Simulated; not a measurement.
The following input was run with an electronic-structure code.

```yaml
crystal:
  lattice:
    - [3.0466047639, 0.0, 0.0]
    - [0.0, 3.0466047639, 0.0]
    - [0.0, 0.0, 3.0466047639]
  atoms:
    - { symbol: Al, position: [0.0, 0.0, 0.0] }
    - { symbol: Rh, position: [0.5, 0.5, 0.5] }
basis:
  ecutwfc: 420
kpoints:
  mp_grid: { grid: [14, 14, 14] }
hamiltonian:
  xc: pbesol
scf:
  occupations: { method: gaussian, width: 0.1 }
output:
  forces: true
  stress: true
  eigenvalues: true
  populations: true
```

It can be run as
```bash
dft run input.yaml --threads 1 --pin off --backend cpu --events-out ev --progress --plain --runs-dir out  # memory cap (--max-ram) not shown
```

Computed with an electronic-structure code, DFT PBEsol, scalar-relativistic, plane waves, PAW.

Part of what the program printed, abridged:

```
Pseudopotentials: kind: paw
Pseudopotential: Al, paw, valence charge 3, recommended cutoff 420 eV (normal)
Pseudopotential: Rh, paw, valence charge 17, recommended cutoff 420 eV (normal)
Functional definition: PBEsol
Crystal: 2 atoms, lattice volume = 28.278 Å³
Basis set: ecut = 420 eV, 515 PW (Γ), exchange–correlation on 48×48×48 points (8 copies of the dense FFT grid, shifted against one another)
Bands: 14, of which v1, the nominal top of the filled ones, is band 10 counted from 1 (9 counted from 0)
Symmetry: 48 space group operations
Space group: Pm-3m (ITA 221), of the structure as read, at distance tolerance 3.0e-5 Å
k-points: 120 of 2744
Initial density: superposition of atomic densities (neutral atoms: chi_scale 0, normalization atom), corrected by the library's trained network
Initial wavefunctions: pseudopotential atomic-orbital guess
Functional: x = pbesol(κ = 0.804, μ = 0.12345679), c = pbesol(β = 0.046)
SCF iter   1: F=—  HF=-6865.385143 eV  |F-HF|=—  |Δ(HF+E_count)|=         —  Δρ=8.16e-3  dr2=2.01e-2  ethr=1.77e-3  ⟨swp⟩=4.8  Hψ=8180  notcnv=0
SCF iter   2: F=—  HF=-6865.382769 eV  |F-HF|=—  |Δ(HF+E_count)|=   2.37e-3  Δρ=4.23e-3  dr2=5.97e-3  ethr=1.00e-4  ⟨swp⟩=1.0  Hψ=2640  notcnv=0
SCF iter   3: F=—  HF=-6865.381581 eV  |F-HF|=—  |Δ(HF+E_count)|=   1.19e-3  Δρ=3.18e-4  dr2=1.91e-5  ethr=2.99e-5  ⟨swp⟩=2.5  Hψ=2211  notcnv=0
SCF iter   4: F=—  HF=-6865.381564 eV  |F-HF|=—  |Δ(HF+E_count)|=   1.66e-5  Δρ=5.03e-5  dr2=3.63e-7  ethr=9.56e-8  ⟨swp⟩=2.5  Hψ=2748  notcnv=0
SCF iter   5: F=-6865.381564 eV  HF=-6865.381564 eV  |F-HF|=6.21e-10  |Δ(HF+E_count)|=   4.42e-8  Δρ=5.18e-6  dr2=2.10e-9  ethr=1.81e-9  ⟨swp⟩=2.4  Hψ=2865  notcnv=0
SCF iter   6: F=-6865.381564 eV  HF=-6865.381564 eV  |F-HF|=1.18e-11  |Δ(HF+E_count)|=  2.66e-10  Δρ=3.22e-7  dr2=1.54e-11  ethr=1.05e-11  ⟨swp⟩=1.3  Hψ=5200  notcnv=0
SCF 1 converged in 6 iterations: F = -6865.381564 eV  dr2 = 1.54e-11
SCF converged after 6 iterations
Free energy (F): -6865.381564 eV
Harris-Foulkes:  -6865.381564 eV  (|F-HF|=1.18e-11)
Internal energy: -6865.379580 eV  (E = F + TS)
E sigma→0 (E₀):  -6865.380572 eV
Entropy (-TS):   -0.001984 eV (-0.992 meV/atom)
Fermi energy:    15.572722 eV
--- Per-component energies (eV) ---
  E_band       = -169.975414
  E_kinetic    = 599.564058
  E_local      = -2249.096146  (includes V_loc(G=0)·N_el)
  E_nonlocal   = 366.703074
  E_hartree    = 849.066375
  E_xc         = -261.079831
  E_vxc        = -308.547874  (∫ρ·V_xc dr)
  E_paw        = -3979.383010  (= ΣΔE_a)
  E_vpaw       = -276.732323  (= ΣTr[D̂ρ^β])
  E_aug_tail   = 0.000845  (compensation charges beyond the density's cutoff)
  E_ewald      = -2191.450283
  E_core_change = 0.295339  (= ΣΔE_core)
  E_smearing   = -0.001984  (= −TS)
--- Forces (eV/Å), atoms counted from 1 ---
  atom   1  Al     0.00000000     0.00000000     0.00000000
  atom   2  Rh     0.00000000     0.00000000     0.00000000
--- Stress (GPa, compression-positive) ---
      -13.389079       0.000000       0.000000
        0.000000     -13.389079       0.000000
        0.000000       0.000000     -13.389079
  P = ⅓ Tr σ = -13.3891 GPa (-133.891 kbar)
--- Band table (eV; the first three rows and the last of 120) ---
  k-point 0: bands = ["-63.0168", "-30.9107", "-30.9107", "-30.9107", "5.2417", "11.0619", "11.0619", "14.0093", "14.0093", "14.0093", "20.3973", "20.3973", "20.3973", "24.8442"]
  k-point 1: bands = ["-63.0165", "-30.9164", "-30.9103", "-30.9103", "5.3331", "11.0896", "11.0903", "13.9207", "13.9207", "14.0183", "19.8509", "20.5630", "20.5630", "24.7030"]
  k-point 2: bands = ["-63.0155", "-30.9323", "-30.9090", "-30.9090", "5.6042", "11.1525", "11.1689", "13.6891", "13.6891", "14.0436", "18.7197", "21.0261", "21.0261", "24.3195"]
  k-point 119: bands = ["-62.9949", "-31.0003", "-31.0003", "-31.0003", "10.1647", "10.1647", "10.1647", "15.1182", "15.1182", "17.0126", "18.3888", "18.3888", "18.3888", "21.8517"]
--- Löwdin populations: 2 sites ---
  site symbol q [e]
     0     Al      2.9689
     1     Rh     16.9119
  spilling = 0.005959 (of n_electrons = 20.000000)
```

The calculation finished and met its thresholds.

Cost: the PBEsol single point behind this (2 atoms in its input) took 4.4 s on one thread (processor not recorded). The program was a development build.
